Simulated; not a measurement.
Could Ga$_{2}$Cu exist in this structure?

Plane-wave DFT with scalar-relativistic PAW potentials. The crystal relaxes under PBE to P4/mmm with a = 2.860 Å, c = 5.845 Å, 15.94 Å³/atom. No spin polarisation.

```
Ga Cu
1.0
     2.85983    0.00000    0.00000
     0.00000    2.85983    0.00000
     0.00000    0.00000    5.84522
Ga Cu
2 1
Direct
  0.50000 0.50000 0.28310
  0.50000 0.50000 0.71690
  0.00000 0.00000 0.00000
```

**Question.** Test it against the elements, against displacements at the zone centre and against strain.

**Answer.**
- Energy over the elements: -0.077 eV/atom (PBE, standard states in the same functional, gases uncorrected)
- Optical modes at Γ: all 6 real, 72 to 239 cm⁻¹ (PBEsol, no gap at this level, so no LO-TO term)
- Least eigenvalue of the elastic tensor: 37 GPa (PBEsol, smearing 0.15 eV on a cell relaxed with it; where the run has no gap this value hangs on mesh and smearing)

It passes all three tests. So it is a local minimum against everything tried and bound against the elements. Modes at other wave vectors, other structures and decomposition into other compounds weren't tested here. The modes and the tensor belong to cells relaxed at their own level (15.06 Å³/atom for the tensor), not to the cell shown; modes and shear constants soften as a cell grows, so the larger cell shown may fail a test that the smaller one passes.

Cost: 7 timed runs behind this needed 1.9 s to 17 min of wall time each (median 28 s), on 1 to 4 threads of Arm Neoverse V2 or Intel Xeon Platinum 8488C (Sapphire Rapids), where recorded. For example: PBE cell relaxation, 37 s on one thread; PBEsol elastic-constant run, 17 min on one thread. Each time covers all that its run computed. Some hosts were shared with other jobs. The program was a development build.
